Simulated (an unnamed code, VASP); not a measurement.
This is a calculation of CdO (Monteponite) for the unnamed code.

File input.yaml:

```yaml
crystal:
  lattice:
    - [0.0, 2.3495, 2.3495]
    - [2.3495, 0.0, 2.3495]
    - [2.3495, 2.3495, 0.0]
  atoms:
    - { symbol: Cd, position: [0.0, 0.0, 0.0] }
    - { symbol: O, position: [0.5, 0.5, 0.5] }
hamiltonian:
  xc: pbe
  pseudopotentials: { kind: paw }
kpoints:
  mp_grid: { grid: [10, 10, 10] }
scf:
  occupations: { method: gaussian, width: 0.021 }
output:
  forces: true
  stress: true
  eigenvalues: true
```

Potentials or basis: unnamed-code PAW.

Launch:

```sh
$ dft run input.yaml --threads 2 --pin off --max-ram 5632MiB --backend cpu --events-out ev --progress --plain --runs-dir out
```

Q: Translate it to VASP 6.6.1. Potentials there: VASP PAW PBE potentials, release 64 (Cd, O).

A: As run (the cutoff follows the program's own potentials):

INCAR

```
SYSTEM = CdO
  PREC = Accurate
  ENCUT = 520
  EDIFF = 1E-6
  ISMEAR = 0
  SIGMA = 0.020999999999999998
  LREAL = .False.
  LASPH = .True.
  NELM = 80
  ALGO = Normal
  ISIF = 2
  LWAVE = .False.
  LCHARG = .False.
  GGA = PE
```

Contents of KPOINTS:

```
Automatic mesh
0
Gamma
  10 10 10
  0 0 0
```

The input POSCAR:

```
CdO
1.0
    0.0000000000      2.3495000000      2.3495000000
    2.3495000000      0.0000000000      2.3495000000
    2.3495000000      2.3495000000      0.0000000000
Cd O
1 1
Direct
    0.0000000000      0.0000000000      0.0000000000
    0.5000000000      0.5000000000      0.5000000000
```

Potentials or basis: VASP PAW PBE potentials, release 64 (Cd, O).

The run is started by

```bash
$ cat potpaw_PBE.64/Cd/POTCAR potpaw_PBE.64/O/POTCAR > POTCAR
$ mpirun -np 1 vasp_std > vasp.out
```

Both were run:

|  | VASP | unnamed code | unnamed code less VASP |
| --- | --- | --- | --- |
| gap on the k mesh at the Fermi level (eV) | none | none | - |
| pressure (GPa) | 7.6 | 6.1 | -1.53 |

A gap of «none» marks a metal or a gap that the smearing closes. The two sets of potentials don't hold the same shells in valence.

Caveats: this crystal is a semiconductor, whose small gap the functional closes, so the metal is an error of the method; the pressure holds a Pulay correction of +0.5 GPa for the finite cutoff (unnamed code).

Time and hardware:

|  | unnamed code | VASP |
| --- | --- | --- |
| wall time | 0.74 s | not given |
| run on | 2 threads | 1 core |
| processor | Arm Neoverse V1 | Intel Xeon Platinum 8488C (Sapphire Rapids) |
| launch command | `dft run input.yaml --threads 2 --pin off --max-ram 5632MiB --backend cpu --events-out ev --progress --plain --runs-dir out` | `mpirun -np 1 vasp_std > vasp.out` |

Each run was timed once on a host shared with other jobs, which can slow it. A run may also have computed things that aren't shown. The unnamed code was a development build.
